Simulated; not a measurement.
The system is SrSO4.

```
Sr S O
1.0
     0.00000    3.61158    3.61158
     3.61158    0.00000    3.61158
     3.61158    3.61158    0.00000
Sr S O
1 1 4
Cartesian
  3.6116 3.6116 3.6116
  0.0000 0.0000 0.0000
  0.8591 0.8591 0.8591
  0.8591 2.7524 2.7524
  2.7524 2.7524 0.8591
  2.7524 0.8591 2.7524
```

The cell comes from a database or a generator and needn't be the stable form of this composition.

```yaml
Program: an electronic-structure code
Task: single point
Functional: PBE
Potentials_or_basis: built-in PAW
Cutoff: "420 eV (not typed: the program's choice for these potentials)"
k_mesh: 7 × 7 × 7
Occupations: fermi-dirac, width 0.05 eV
Spin: no spin polarisation
```

On this cell: pressure 0.8 GPa; largest force 0.208 eV/Å; band gap on the k mesh 3.91 eV, indirect (least direct gap 3.92 eV).

The same run follows on a disturbed copy (atoms moved at random, drawn with an rms of 0.05 Å):

```xyz
6
Lattice="0.0000 3.6116 3.6116 3.6116 0.0000 3.6116 3.6116 3.6116 0.0000" Properties=species:S:1:pos:R:3 pbc="T T T"
Sr    3.6076    3.5964    3.6099
S     0.0326    0.0474    0.0291
O     0.8335    0.8637    0.8833
O     0.9104    2.7064    2.7301
O     2.8065    2.8100    0.8193
O     2.7501    0.8137    2.7440
```

**Question.** What does the disturbed cell give?

**Answer.** The energy moves by +70.8 meV/atom; pressure 3.8 GPa; largest force 5.710 eV/Å; band gap on the k mesh 3.66 eV, indirect (least direct gap 3.66 eV).

Forces in eV/Å, atoms in the order of the input:
```
Sr   0.028  0.105  0.083
S    0.564 -3.014 -4.816
O    2.121  2.161  1.334
O   -0.929  2.081  1.645
O   -1.978 -2.318  2.348
O    0.194  0.985 -0.594
```

Stress tensor (GPa, compression positive):
```
 3.89  5.98  0.82
 5.98  4.33 -3.98
 0.82 -3.98  3.23
```

Caveats: odd divisions of the mesh miss points on the zone boundary, where band edges often lie, so the gap on the mesh can be too wide.

A k mesh can miss the band edges.

Time and hardware: of two timed runs behind this (PBE single point; inputs of 6 atoms), the shorter took 2.8 s of wall time and the longer 22 s, on 2 threads of Arm Neoverse V1. Launch command: `dft run input.yaml --threads 2 --pin off --max-ram 5120MiB --backend cpu --events-out ev --progress --plain --runs-dir out`. The hosts were shared, and the program was a development build.
